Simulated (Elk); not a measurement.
# Density of states of LaTe

Space group Pm-3m (No. 221). a = 3.936 Å, b = 3.936 Å, c = 3.936 Å, α = 90.00°, β = 90.00°, γ = 90.00°
```tsv
atom	site	symmetry	x	y	z
La	1a	m-3m	0.0000	0.0000	0.0000
Te	1b	m-3m	0.5000	0.5000	0.5000
```

The runs use the primitive cell with vectors (3.936, 0.000, 0.000), (0.000, 3.936, 0.000), (0.000, 0.000, 3.936) Å, to which the k mesh refers.

Structure from Materials Project entry mp-1009008 (possibly hypothetical), not relaxed further.

No spin–orbit coupling, which matters for the heavy atoms here.

Level of theory: Elk 11.2.3 with local patches, DFT, PBE, all-electron APW+lo, Dirac cores, scalar-relativistic bands.

Sampling and basis: a Γ-centred 8×8×8 k mesh, Fermi–Dirac smearing of 0.0544 eV, R·Kmax = 8 on the mean sphere radius, lmax = 10, no spin polarisation; local orbitals for empty d or f shells were added to the species files; no run of a second program bears this one out, and levels, gaps and moments can depend on Elk's basis and start.

Task: Which of the resolved shells contributes most within 0.3 eV of the Fermi level?

Result: La d, with 37 % of all states there; La f follows with 6 %.

Task: Tabulate the density of states.

Result: States per eV and cell, averaged over 0.6 eV, from -5.5 to 5.9 eV, with energies (bin centres) from the Fermi level; empty bins are left out. The partial columns, the largest 4 alone, are parts inside the muffin-tin spheres by angular momentum, or the part between the spheres (interstitial), summed over atoms of an element.
```
E (eV)  total   La f  interstitial  La d  Te p
  -5.3   0.07   0.00          0.04  0.00  0.02
  -4.8   0.89   0.00          0.47  0.05  0.32
  -4.2   2.48   0.01          1.26  0.15  0.94
  -3.6   1.71   0.02          0.82  0.11  0.68
  -3.0   1.47   0.02          0.67  0.10  0.61
  -2.4   1.77   0.04          0.75  0.13  0.79
  -1.9   1.83   0.06          0.72  0.14  0.88
  -1.3   0.17   0.01          0.07  0.02  0.08
  -0.7   0.37   0.01          0.20  0.14  0.01
  -0.1   1.76   0.08          0.90  0.66  0.04
   0.5   1.40   0.25          0.62  0.42  0.03
   1.0   6.22   4.44          1.09  0.51  0.03
   1.6  16.77  14.34          1.42  0.72  0.08
   2.2   5.42   2.92          1.06  1.13  0.07
   2.8   2.34   0.40          0.77  0.87  0.07
   3.3   1.74   0.20          0.53  0.74  0.15
   3.9   2.15   0.16          0.58  1.04  0.29
   4.5   2.29   0.11          0.59  1.15  0.37
   5.1   1.23   0.03          0.33  0.60  0.20
   5.7   1.88   0.12          0.82  0.40  0.25
```

The Elk run behind this (2 atoms in its input) took 71 s on one thread of Arm Neoverse V1. Command: `OMP_NUM_THREADS=1 elk`. The host was shared with other jobs.
